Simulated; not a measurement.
**Structure relaxation of TiSb₂**

Level of theory: DFT PBE, scalar-relativistic, plane waves, PAW. Cutoff 420 eV, Γ-centred k mesh, Gaussian smearing, no spin polarisation in the final step.

The start is a database structure of TiSb₂, space group I4/mcm (No. 140).

```xyz
6
Lattice="-3.3264 3.3264 2.9036 3.3264 -3.3264 2.9036 3.3264 3.3264 -2.9036" Properties=species:S:1:pos:R:3 pbc="T T T"
Ti    0.0000    0.0000    1.4518
Ti    0.0000    0.0000    4.3553
Sb    1.0085    4.3349    0.0000
Sb    2.3179    1.0085    0.0000
Sb    2.3179   -1.0085    2.9036
Sb    1.0085    2.3179    2.9036
```

Steps on the 8×8×8 mesh (6 atoms). 4 of 5 steps are shown, and the free energy counts from the last. Trial steps that were taken back and renewals of the plane-wave basis can be among the rows.

```csv
step,ΔF (meV/atom),V (Å³/atom),P (GPa),largest force component (eV/Å)
1,4.3,21.42,2.20,0.118
2,8.2,22.54,-2.48,0.200
3,0.1,21.89,0.01,0.011
5,0.0,21.90,-0.02,0.007
```

A final relaxation ran on a 8×8×8 mesh. The relaxed crystal, I4/mcm (No. 140):

Space group I4/mcm (No. 140). a = 6.726 Å, b = 6.726 Å, c = 5.809 Å, α = 90.00°, β = 90.00°, γ = 90.00°
| atom | site | symmetry | x | y | z |
| --- | --- | --- | --- | --- | --- |
| Ti | 4a | 422 | 0.0000 | 0.0000 | 0.2500 |
| Sb | 8h | m.2m | 0.1526 | 0.6526 | 0.0000 |

```json
{
  "Volume per atom": "21.90 Å³",
  "Density": "7.37 g/cm³",
  "Energy over the elements": "-0.39 eV/atom",
  "Gap on the 8×8×8 mesh": "0 eV (a metal)"
}
```

The zero of energy is the elements' standard structures at the same level; no fitted shifts are applied.

The final run used a 8×8×8 mesh on its 6-atom cell and 0.10 eV smearing. The k mesh leaves about 4 meV/atom of noise in metals. Spin–orbit coupling is left out.

A structure relaxed within its symmetry needn't be a true minimum.

Cost: 2 runs of about 2.3 core-minutes in all, on Arm Neoverse V1 (shared hosts).